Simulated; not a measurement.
## LaNiO3, space group Pm-3m: a scan of the Hubbard U, step by step

With the Python package of the program (0.2.0).

Typed at the interpreter:
```pycon
>>> import warnings
>>> import dft as az
>>> import numpy as np
>>> XC = "PBEsol"
>>> MESH = (6, 6, 6)
>>> FILLING = "fermi_dirac"
>>> SIGMA = 0.05
>>> def count_gap(report):
...     # lowest empty less highest filled band, counting bands; zero where they overlap
...     return max(report.get("gap_by_band_count_ev") or 0.0, 0.0)
...
>>> warnings.simplefilter("ignore", az.DeckWarning)
>>> xtal = (
...     az.Lattice.cubic(3.856999)
...     .space_group(221)
...     .atom("La", (0.5, 0.5, 0.5))
...     .atom("Ni", (0.0, 0.0, 0.0))
...     .atom("O", (0.5, 0.0, 0.0))
...     .moments(Ni=2.0)
... )
>>> len(xtal.resolved().sites)
5
>>> calculation = (
...     xtal.calculation()
...     .functional(XC)
...     .kpoints(*MESH)
...     .occupations(FILLING, width=SIGMA)
...     .spin(az.SpinTreatment.COLLINEAR)
...     .band_table()
... )
>>> rows = []
>>> for u in [0.0, 2.0, 4.0, 6.0]:
...     report = calculation.hubbard("Ni", "d", u_eff=u).run(threads=1, pin="off").report
...     shell = report["hubbard"]["n_scf"]
...     rows.append((u, count_gap(report), sum(shell) / len(shell), max(abs(m) for m in report["site_moments_mub"]), report["n_iterations"]))
...
RunWarning: the starting moments were not kept: the SCF closed with an absolute magnetisation of 8.3e-6 μB, where they sum to 2 μB in size (1 site). That is at most 0.1 of that sum. Measured as dr2_m [...]
>>> for row in rows:
...     print("; ".join(f"{name} = {round(v, 4) if isinstance(v, float) else v}" for name, v in zip(["U_eff eV", "gap by band count eV", "Ni d occupation (projector)", "largest moment muB", "iterations"], row)))
...
U_eff eV = 0.0; gap by band count eV = 0.0; Ni d occupation (projector) = 8.3093; largest moment muB = 0.0; iterations = 12
U_eff eV = 2.0; gap by band count eV = 0.0; Ni d occupation (projector) = 8.3251; largest moment muB = 0.0531; iterations = 30
U_eff eV = 4.0; gap by band count eV = 0.0; Ni d occupation (projector) = 8.2149; largest moment muB = 1.1201; iterations = 26
U_eff eV = 6.0; gap by band count eV = 0.0; Ni d occupation (projector) = 8.1928; largest moment muB = 1.2676; iterations = 21
>>> print("eigenvalues of the first occupation matrix at the last U, by spin:")
eigenvalues of the first occupation matrix at the last U, by spin:
>>> for channel in report["hubbard"]["n_eig"][0]:
...     print("  ", " ".join(f"{n:.3f}" for n in channel))
...
   0.879 0.879 0.996 0.996 0.996
   0.231 0.231 0.995 0.995 0.995
```

From U = 0 to 6 eV the largest site moment goes from 0.00 to 1.27 μB.

Notes:
- The SCF didn't keep the moments it started from (some shrank, vanished or turned); what is printed is the state reached.
- The mesh is modest for a metal, so energies can be off by several to tens of meV an atom and pressures by half a GPa or more; differences at equal mesh fare better.
- A gap by band count of zero or less means overlapping bands, a metal.
- With one magnetic atom the cell can hold only ferromagnetic order.
- This cell is a computed structure, which may not be the phase found in nature.
- Levels are Kohn-Sham eigenvalues on this mesh, without spin-orbit coupling.
- Warnings are shown shortened and without file and line.
- Shell occupations and the effect of U depend on the projectors; a run with no .spin step is spin-unpolarised, and each U may end in a state that isn't the lowest.
- The script silences the warnings on its input, which a real study should read.
- Finished in 4.1 min on 1 thread of Arm Neoverse V2 (shared host), peak memory 0.8 GiB.
